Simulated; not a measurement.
Crystal: Zr2AlSi.

```xyz
4
Lattice="3.8495 0.0000 0.0000 0.0000 1.9272 5.0905 0.0000 -1.9272 5.0905" Properties=species:S:1:pos:R:3 pbc="T T T"
Zr    1.9247    0.0000    8.7179
Zr    0.0000    0.0000    1.4602
Si    1.9247    0.0000    5.9023
Al    0.0000    0.0000    4.2817
```

The cell comes from a database or a generator and needn't be the stable form of this composition.

| Property | Result |
| --- | --- |
| Program | unnamed code |
| Task | single point |
| Functional | PBEsol |
| Potentials or basis | all-electron LAPW, scalar-relativistic |
| Cutoff | 189 eV (chosen from the basis error) |
| Basis error allowed | 0.001 eV/atom |
| k mesh | 7 × 7 × 7 |
| Occupations | fermi-dirac, width 0.05 eV |
| Spin | no spin polarisation |

On this cell: pressure -3.3 GPa; largest force 0.076 eV/Å; band gap on the k mesh none (metal or under the smearing width).

The same run follows on a disturbed copy (atoms moved at random, drawn with an rms of 0.05 Å):

```xyz
4
Lattice="3.8495 0.0000 0.0000 0.0000 1.9272 5.0905 0.0000 -1.9272 5.0905" Properties=species:S:1:pos:R:3 pbc="T T T"
Zr    1.9245   -0.0361    8.7057
Zr    0.0485    0.0367    1.4869
Si    1.9300   -0.0144    5.9029
Al   -0.0024   -0.0393    4.2581
```

What does the disturbed cell give?

The energy (extrapolated to zero smearing) moves by +8.4 meV/atom; pressure -3.3 GPa; largest force 0.696 eV/Å; band gap on the k mesh none (metal or under the smearing width).

Forces in eV/Å, atoms in the order of the input:
```
Zr   0.067  0.149  0.046
Zr  -0.332 -0.509 -0.339
Si   0.192  0.245 -0.096
Al   0.073  0.115  0.388
```

Stress tensor (GPa, compression positive):
```
-3.19  0.16 -0.43
 0.16 -3.82 -0.99
-0.43 -0.99 -2.83
```

Time and hardware: of two timed runs behind this (PBEsol single point; inputs of 4 atoms), the shorter took 40 s of wall time and the longer 1.8 min, on 2 threads of Arm Neoverse V2. Launch command: `dft run input.yaml --threads 2 --pin off --max-ram 8192MiB --backend cpu --events-out ev --progress --plain --runs-dir out`. The hosts were shared, and the program was a development build.
